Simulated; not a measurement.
# ZnSiAs2: relaxation and set-up runs, part 3 of 3

Aim: relax ZnSiAs2, then run the references that a scan would need.

DFT PBE, scalar-relativistic, plane waves, PAW.

### Step 5. The zero of the map

input.yaml reads:

```yaml
crystal:
  lattice:
    - [-2.8341793891, 2.8341793891, 5.5226702916]
    - [2.8341793891, -2.8341793891, 5.5226702916]
    - [2.8341793891, 2.8341793891, -5.5226702916]
  atoms:
    - { symbol: Zn, position: [0.0, 0.0, 0.0] }
    - { symbol: Zn, position: [0.75, 0.25, 0.5] }
    - { symbol: Si, position: [0.5, 0.5, 0.0] }
    - { symbol: Si, position: [0.25, 0.75, 0.5] }
    - { symbol: As, position: [0.875, 0.8621484078, 0.4871484078] }
    - { symbol: As, position: [0.1378515922, 0.625, 0.0128515922] }
    - { symbol: As, position: [0.6121484078, 0.125, 0.9871484078] }
    - { symbol: As, position: [0.375, 0.3878515922, 0.5128515922] }
basis:
  ecutwfc: 520.0
kpoints:
  mp_grid: { grid: [8, 8, 8] }
hamiltonian:
  xc: pbe
scf:
  occupations: { method: gaussian, width: 0.05 }
output:
  forces: true
  stress: true
  eigenvalues: true
  write_density: true
  write_potential: true
  elf: true
  volumetric_format: npy
```

Run with:

```sh
> dft run input.yaml --threads 2 --pin off --max-ram 4096MiB --backend cpu --events-out ev --progress --plain --runs-dir out
```

Log, shortened:

```text
[...]
SCF converged after 7 iterations
Free energy (F): -27335.832632 eV
[...]
E sigma→0 (E₀):  -27335.832632 eV
Fermi energy:    7.990846 eV
[...]
--- Forces (eV/Å), atoms counted from 1 ---
  atom   1  Zn     0.00000000     0.00000000    -0.00000000
  atom   2  Zn     0.00000000    -0.00000000    -0.00000000
  atom   3  Si     0.00000000     0.00000000     0.00000000
  atom   4  Si     0.00000000    -0.00000000     0.00000000
  atom   5  As    -0.00142924     0.00000000     0.00000000
  atom   6  As     0.00000000     0.00142924    -0.00000000
  atom   7  As    -0.00000000    -0.00142924     0.00000000
  atom   8  As     0.00142924     0.00000000     0.00000000
[...]
--- Stress (GPa, compression-positive) ---
        0.026035       0.000000      -0.000000
        0.000000       0.026035      -0.000000
       -0.000000      -0.000000       0.035495
  P = ⅓ Tr σ = 0.0292 GPa (0.292 kbar)
--- Band table (eV; the first three rows and the last of 59) ---
[...]
```

It took 48 s on 2 threads of Arm Neoverse V2, shared host; peak memory 0.88 GiB.

Axes a, b and c in the maps are those of this run's conventional cell (a, b, c = 5.668, 5.668, 11.045 Å).

Density in a lattice plane of the grid's cell (edges 5.67 and 11.05 Å, at 0.000 of the third edge), which holds Zn and Si.

Ten even steps from ' ' (0.02 e/Å³) to '@' (45.84 e/Å³):
```
                        
                        
                        
                        
          ..@@..        
                        
                        
                        
                        
                        
                        
                        
                        
                        
                        
                        
                        
                        
                        
@@..                  ..
```
Columns run along the first of these edges and rows up along the second, over one cell in 12 and 20 even steps from the bottom left corner. Atoms in the plane (fractional): Zn at (0.00, 0.00), Zn at (0.50, 0.75), Si at (0.00, 0.50), Si at (0.50, 0.25).

ELF in the same plane.

Ten even steps from ' ' (0.00) to '@' (0.76):
```
  ..::--..      ..--::..
::::==++==::..::==++==::
..::==++==::::::==++==::
    ..--::..  ..::--..  
    ..::::      ::::..  
  ..--==::..  ..::==--..
::--++##++--::--++##++--
######++==::..::==++####
==##%%==..      ..==%%##
##==%%==..      ..==%%==
==%%@@**::..  ..::**@@%%
##%%%%**++--::--++**%%%%
::--++**%%%%##%%%%**++--
  ..::**@@%%==%%@@**::..
    ..==%%==##==%%==..  
    ..==%%##==##%%==..  
..::==++##########++==::
::--++##++--::--++##++--
  ..::==--..  ..--==::..
    ::::..      ..::::  
```
Columns run along the first of these edges and rows up along the second, over one cell in 12 and 20 even steps from the bottom left corner. Atoms in the plane (fractional): Zn at (0.00, 0.00), Zn at (0.50, 0.75), Si at (0.00, 0.50), Si at (0.50, 0.25).

Both are smooth fields of the valence electrons: close to the nuclei they are not physical.

The highest ELF values outside the cores: 0.91 on the Si–As line, 1.0 Å from Si; 0.78 on the As–Zn line, 1.0 Å from As.

### Step 6. Changed: xc r2scan, mixing.algorithm broyden, mixing.beta 0.9

input.yaml: that of step 5 with these lines changed.

```diff
@@ -19,12 +19,9 @@
 hamiltonian:
-  xc: pbe
+  xc: r2scan
 scf:
   occupations: { method: gaussian, width: 0.05 }
+  mixing: { algorithm: broyden, beta: 0.9 }
 output:
   forces: true
+  eigenvalues: true
   stress: true
-  eigenvalues: true
-  write_density: true
-  write_potential: true
-  elf: true
-  volumetric_format: npy
```

Run with:

```sh
> dft run input.yaml --threads 2 --pin off --max-ram 4096MiB --backend cpu --events-out ev --progress --plain --runs-dir out
```

Log, shortened:

```text
Warning: RAYON_NUM_THREADS=2 ignored (pool sized by the plan → 2); use --threads N
[...]
[... 1 set-up line as earlier in the session ...]
Pseudopotential: Zn, paw, valence charge 12, recommended cutoff 500 eV (meta_gga), Zn.paw
Pseudopotential: Si, paw, valence charge 4, recommended cutoff 500 eV (meta_gga), Si.paw
Pseudopotential: As, paw, valence charge 15, recommended cutoff 500 eV (meta_gga), As.paw
Functional definition: r2SCAN
[...]
Crystal: 8 atoms, lattice volume = 177.445 Å³
[...]
  atom   5  As    -0.04743503     0.00000000    -0.00000000
  atom   6  As    -0.00000000     0.04743503     0.00000000
  atom   7  As    -0.00000000    -0.04743503     0.00000000
  atom   8  As     0.04743503     0.00000000     0.00000000
[...]
--- Stress (GPa, compression-positive) ---
       -2.395732       0.000000       0.000000
        0.000000      -2.395732      -0.000000
       -0.000000      -0.000000      -2.334210
  P = ⅓ Tr σ = -2.3752 GPa (-23.752 kbar)
--- Band table (eV; the first three rows and the last of 59) ---
[...]
```

Wall time 67 s (2 threads of Arm Neoverse V2, shared host); peak memory 1.3 GiB.

```csv
run,ending,energy change,pressure (GPa),gap (eV),force (eV/Å),cycles,time
step 5,converged,-,0.0,0.89,0.00,7,48 s
variant,converged,not comparable,-2.4,1.38,0.05,9,67 s
```

After a change of functional the difference of the totals has no physical meaning; the pressure goes from 0.0 to -2.4 GPa, the gap on the mesh goes from 0.89 to 1.38 eV and the largest force goes from 0.00 to 0.05 eV/Å. At this fixed cell a lower pressure means that this functional prefers a smaller volume than the reference. Meta-GGAs of this kind usually give somewhat wider gaps than GGAs.

### Step 7. Summary of results

This closing draws on all 3 parts. Changes of volume or cell count from the first structure of part 1.

```
                                                                              quantity                                                                                             value
                                                           relaxed cell (conventional)                        a = 5.668 Å, b = 5.668 Å, c = 11.045 Å, α = 90.00°, β = 90.00°, γ = 90.00°
                                                                  space group (0.01 Å)                                                                                   I-42d (No. 122)
                                                                                volume                                                                                     22.18 Å³/atom
                                                                       gap on the mesh                                                                                           0.89 eV
                                           step 4, run with xc_grid 3 (against step 3)                                                                                      0.0 meV/atom
step 6, run with xc r2scan, mixing.algorithm broyden, mixing.beta 0.9 (against step 5)  converged; the pressure goes from 0.0 to -2.4 GPa; the gap on the mesh goes from 0.89 to 1.38 eV
```

**Reading.** The relaxed volume is 3.2 % larger than at the start. A measured lattice constant a of ZnSiAs2 is 5.606 Å (300 K; a printed reference work, data compilation, original work of 1975); the calculated 5.668 Å misses it by +1.1 %. Against the measured lattice constant c of ZnSiAs2, 10.886 Å (300 K; a printed reference work, data compilation, original work of 1975), the calculated 11.045 Å is off by +1.5 %. That is the cell relaxed with PBE, without thermal expansion or zero-point motion.

The gaps are Kohn-Sham values of a semilocal functional, not quasiparticle or optical gaps. Such gaps usually fall short of the measured ones.
